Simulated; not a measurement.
Crystal: TiNi.

```
Ni Ti
1.0
     2.79989    0.00000    0.00000
    -0.00131    4.17109    0.00000
    -0.45186   -0.00906    4.64906
Ni Ti
2 2
Direct
  0.02096 0.24946 0.17805
  0.97904 0.75054 0.82195
  0.56461 0.74955 0.28832
  0.43539 0.25045 0.71168
```

The cell is a database's computed one.

Base run:

```yaml
Program: an electronic-structure code
Functional: PBEsol
Potentials_or_basis: all-electron LAPW, scalar-relativistic
Cutoff: 272 eV (chosen from the basis error)
Basis_error_allowed: 0.002 eV/atom
k_mesh: 10 × 7 × 6
Occupations: fermi-dirac, width 0.05 eV
Spin: collinear spin, ferromagnetic start
Starting_moments: "[1.0, 1.0, 1.0, 1.0] μB"
```

Its results: pressure -6.5 GPa; net moment 0.00 μB per cell; largest force 0.257 eV/Å.

Task: The run is repeated on the same cell with these changes: functional from PBEsol to LDA. What comes out?

Result: Pressure -12.0 GPa; net moment 0.00 μB per cell; largest force 0.335 eV/Å.

LDA binds more tightly than PBEsol, so the same cell stands under less pressure.

Caveats: the starting moments weren't kept.

Wall time of the runs with 4 atoms in the input: LDA band structure, 88 s; PBEsol band structure, 96 s. They ran on 4 threads of Arm Neoverse V2. The times give a sense of scale, and aren't a controlled comparison. The hosts were shared, so the times are rough. The program was a development build.
